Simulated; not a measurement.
**Calculated 17O NMR of the central transition for Ba3B2O6**

Cell: a Materials Project structure (computed, not necessarily an observed phase).

Space group R-3c:H (No. 167); a = 9.5748, c = 13.5267 Å, γ = 120.00°.

| site | Wyckoff | site symmetry | x | y | z |
| --- | --- | --- | --- | --- | --- |
| Ba | 18e | .2 | 0.6816 | 0.6667 | 0.4167 |
| B | 12c | 3. | 0.0000 | 0.0000 | 0.8860 |
| O | 36f | 1 | 0.4763 | 0.6614 | 0.5531 |

One atom of each set is listed; the run and its k-mesh use a cell of 22 atoms with edges of 7.13, 7.13, 7.13 Å.

Level of theory: DFT, r2SCAN, plane waves and PAW, scalar-relativistic, 500 eV cutoff, Γ-centred 3×3×3 k-points, Fermi–Dirac smearing 0.02 eV.

17O has I = 5/2 and Q = -25.58 mb (Pyykkö 2018); at 18.8 T its Larmor frequency is ν₀ = 108.6 MHz. Only the quadrupole interaction is simulated: positions count from each site's isotropic chemical shift, and J coupling is left out, as are shift anisotropy and dipolar coupling, which fast spinning averages.

(1) What does the 17O spectrum (fast magic-angle spinning) show for each site?

Answers

(1) 

```
site                              first shell  C_Q (MHz)     η  P_Q (MHz)  δ_QIS (ppm)  breadth (kHz)
   O  1 B at 1.39 Å; also 4 Ba at 2.68–3.18 Å       3.38  0.83       3.75        -7.14           1.75
```

δ_QIS = −(ν_Q²/30ν₀²)[I(I+1) − 3/4](1 + η²/3) × 10⁶ ppm with ν_Q = 3|C_Q|/[2I(2I−1)]; it falls as 1/B₀² in ppm, and the breadth as 1/B₀ in kHz.

Hardware: 1 thread of Arm Neoverse V1 (aarch64; 8 cores open to the job, memory cap 2.5 GiB, no GPU), a shared host with a load of 0.3 a core. Wall time 55 s, CPU time 55 s, peak memory 1.3 GiB.
